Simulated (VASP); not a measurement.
## SiO2 (Quartz): relaxation of cell and atoms with PBE+D3(BJ)

The system is SiO2 (Quartz).

```
Si O
1.0
     4.90839    0.00000    0.00000
    -2.45420    4.25079    0.00000
     0.00000    0.00000    5.42545
Si O
3 6
Direct
  0.53438 0.00000 0.33333
  0.00000 0.53438 0.66667
  0.46562 0.46562 0.00000
  0.13544 0.41013 0.88711
  0.58987 0.72531 0.22045
  0.27469 0.86456 0.55378
  0.41013 0.13544 0.11289
  0.72531 0.58987 0.77955
  0.86456 0.27469 0.44622
```

| Item | Value |
| --- | --- |
| Program | VASP 6.6.1 |
| Task | relaxation of cell and atoms |
| Functional | PBE |
| Dispersion | D3(BJ) |
| Potentials or basis | VASP PAW PBE potentials, release 64 (Si, O) |
| Cutoff | 600 eV |
| k mesh | 6 × 6 × 5 |
| Occupations | gaussian, width 0.03 eV |
| Spin | no spin polarisation |
| Further INCAR settings | ALGO = Normal; EDIFF = 1e-07; IBRION = 2; EDIFFG = -0.005; NSW = 90; ISIF = 3 |

```yaml
Relaxed_volume: 12.58 Å³/atom
Relaxed_cell: a = 4.911 Å, b = 4.911 Å, c = 5.420 Å, α = 90.00°, β = 90.00°, γ = 120.00°
Space_group_after_relaxing_to_0.05_Å: P3_121 (No. 152)
Energy_gained_by_relaxing: 0.0 meV/atom
Ionic_steps: 6
Pressure_after_relaxing: 0.0 GPa
Largest_force_after_relaxing: 0.003 eV/Å
Band_gap_on_the_k_mesh: 5.84 eV, indirect (least direct gap 6.12 eV)
Dispersion_energy_per_atom: -0.143 eV
```

Forces in eV/Å, atoms in the order of the input:
```
Si  -0.003  0.000  0.000
Si   0.002 -0.003  0.000
Si   0.002  0.003  0.000
O    0.000  0.001  0.002
O   -0.001  0.000  0.002
O    0.001  0.000  0.002
O    0.001  0.000 -0.002
O    0.000 -0.001 -0.002
O   -0.001  0.000 -0.002
```

Final structure:
```xyz
9
Lattice="4.9112 0.0000 0.0000 -2.4556 4.2533 0.0000 0.0000 0.0000 5.4203" Properties=species:S:1:pos:R:3 pbc="T T T"
Si    0.1696    4.2533    1.8068
Si   -1.3126    2.2735    3.6135
Si    1.1430    1.9798    0.0000
O    -0.3418    1.7445    4.8086
O     1.1158    3.0850    1.1951
O    -0.7739    3.6770    3.0019
O     1.6817    0.5762    0.6117
O     2.1138    2.5088    4.2252
O     3.5714    1.1683    2.4184
```

Levels at points of the mesh, in eV from the valence-band top:
| k point | band 22 | band 23 | band 24 | band 25 | band 26 | band 27 |
| --- | --- | --- | --- | --- | --- | --- |
| (0.00, 0.00, 0.00) | -0.81 | -0.28 | -0.28 | 5.84 | 9.19 | 9.19 |
| (0.50, 0.00, 0.00) | -0.70 | -0.27 | -0.05 | 8.11 | 8.88 | 9.47 |

It took 93 s on 4 MPI ranks on Intel(R) Xeon(R) 6975P-C (Granite Rapids), on a shared host, peak memory 0.32 GiB a rank.

Caveat: an odd mesh through Γ misses points on the zone boundary, where band edges often lie.
